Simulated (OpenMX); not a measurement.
InP:

```xyz
2
Lattice="0.0000 2.7688 2.7688 2.7688 0.0000 2.7688 2.7688 2.7688 0.0000" Properties=species:S:1:pos:R:3 pbc="T T T"
In    0.0261   -0.0290   -0.0353
P     2.7392    2.7765    2.8148
```

The cell comes from a database or a generator and needn't be the stable form of this composition.

The cell isn't the ideal one: atoms moved at random, drawn with an rms of 0.05 Å.

Base run:

| Quantity | Value |
| --- | --- |
| Program | OpenMX 3.8.5 |
| Functional | PBE |
| Potentials or basis | OpenMX 2013 PBE set, In7.0-s3p2d2, P7.0-s2p2d1f1, grid cutoff 500 Ry |
| k mesh | 9 × 9 × 9 |
| Occupations | fermi-dirac, width 0.05 eV |
| Spin | no spin polarisation |

Its results: band gap on the k mesh none (metal or under the smearing width); pressure 1.7 GPa; largest force 0.283 eV/Å.

Problem. The run is repeated on the same cell with these changes: k mesh from 9 × 9 × 9 to 3 × 3 × 3. What comes out?

Solution. Band gap on the k mesh none (metal or under the smearing width); pressure 3.5 GPa; largest force 0.353 eV/Å.

Caveats: some runs use coarse meshes; the basis of atomic orbitals isn't converged, which shifts pressures, moduli and gaps.

Time and hardware: of two timed runs behind this (PBE single point; inputs of 2 atoms), the shorter took 70 s of wall time and the longer 82 s, on one thread of Arm Neoverse V1 or Arm Neoverse V2. Launch command: `openmx InP.dat -nt 1 > InP.std`. The hosts were shared with other jobs, which can slow a run.
